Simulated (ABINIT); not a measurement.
Runs of ABINIT 10.8.3 (patched build) on CaMn2P2. Symmetry: P-3m1, No. 164, trigonal system. The conventional cell has a = 3.795 Å, b = 3.795 Å, c = 6.782 Å, α = 90.00°, β = 90.00°, γ = 120.00°. Mn (site symmetry 3m) has 4 P at 2.27 to 2.30 Å as nearest neighbours. Around Ca (site symmetry -3m) lie 6 P at 2.91 Å. Around P (site symmetry 3m) lie 4 Mn at 2.27 to 2.30 Å. The cell is a database's computed one.

```tsv
level	potentials or basis	k mesh	gap on the mesh (eV)	moment (μB)	largest force (eV/Å)
PBE	JTH PAW PBE v2.0	3 × 3 × 2	none	3.84	0.14
PBE	JTH PAW PBE v2.0	5 × 5 × 2	none	(c)	(a)
LDA	JTH PAW LDA v2.0	3 × 3 × 2	none	3.73	0.27
LDA	JTH PAW LDA v2.0	5 × 5 × 2	none	(b)	0.48
```

Alike in all rows: task single point; spin collinear, ferromagnetic start; cell as given; cutoff (eV) 544; smearing fermi-dirac 0.05 eV; the mesh is coarse, so values aren't converged.

Problem. Estimate the missing entries.

Solution. (a) 0.11; (b) 3.76; (c) 4.19.

Caveats: all runs use coarse meshes; only a ferromagnetic start was run, and an antiferromagnetic order may lie lower in energy.

A gap of «none» marks a metal or a gap under the smearing width.

Wall-clock times with 5 atoms in the input: LDA single point (2 runs), 1.8 to 2.9 min each; PBE single point (2 runs), 2.2 to 3.4 min each. They ran on one thread of AMD EPYC 7571. Launch command: `abinit run.abi > log 2>&1`. The times give a sense of scale, and aren't a controlled comparison. The hosts were shared, so the times are rough.
